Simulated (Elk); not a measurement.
Cu L3-edge absorption of CuPd

```
Cu Pd
1.0
     2.98042    0.00000    0.00000
     0.00000    2.98042    0.00000
     0.00000    0.00000    2.98042
Cu Pd
1 1
Direct
  0.00000 0.00000 0.00000
  0.50000 0.50000 0.50000
```

Atoms are numbered in the order listed.

Structure from Materials Project entry mp-1018029 (possibly hypothetical), not relaxed further.

Spin polarisation is left out, and whether a magnetic state lies lower isn't shown here.

All numbers below come from DFT, PBE, all-electron APW+lo, Dirac cores, scalar-relativistic bands with second-variational spin-orbit coupling in Elk 11.2.3 with local patches.

Numerical set-up: a Γ-centred 11×11×11 k mesh, Fermi–Dirac smearing of 0.272 eV, R·Kmax = 8 on the mean sphere radius, lmax = 10, no spin polarisation; no run of a second program bears this one out, and levels, gaps and moments can depend on Elk's basis and start; second-variational spin–orbit splittings of p shells run somewhat low.

The Cu 2p shell is put among the bands by a local orbital, and Im ε is summed over dipole transitions between independent particles: no core hole and no many-body shifts, Lorentzian width 0.27 eV, then smoothed by a Gaussian of σ = 0.45 eV. The mean is that of the xx, yy and zz components. Energies count from the threshold (the core level to the lowest empty state), 908 eV on the Kohn–Sham scale; measured edges lie higher. Transitions from the deeper spin–orbit partner start 20.2 eV higher and lie outside the range shown. Heights depend on the basis, and the smearing of the occupations adds weight just under the threshold. Peak positions grow less certain, by 1 to 2 eV, past some 12 eV over an onset, and fine ripples come from the finite k mesh.

(1) Where do the distinct peaks (prominence of 5 units or more within the range shown) of the orientation-averaged spectrum lie (height, with the largest as 100)?

(2) Tabulate the spectrum, scaled to 100 at the maximum of the mean.

Answers

(1) -0.2 eV (86), 7.4 eV (83), 15.7 eV (100).

(2) 
| E − threshold (eV) | mean |
| --- | --- |
| -1.4 | 42 |
| -0.2 | 86 |
| 1.0 | 84 |
| 2.2 | 78 |
| 3.4 | 61 |
| 4.6 | 47 |
| 5.8 | 41 |
| 7.0 | 81 |
| 8.2 | 76 |
| 9.4 | 61 |
| 10.6 | 68 |
| 11.7 | 66 |
| 12.9 | 65 |
| 14.1 | 69 |
| 15.3 | 97 |
| 16.5 | 91 |
| 17.7 | 68 |

Cost: the Elk run behind this (2 atoms in its input) took 15 min (wall time) on one thread (processor not recorded).
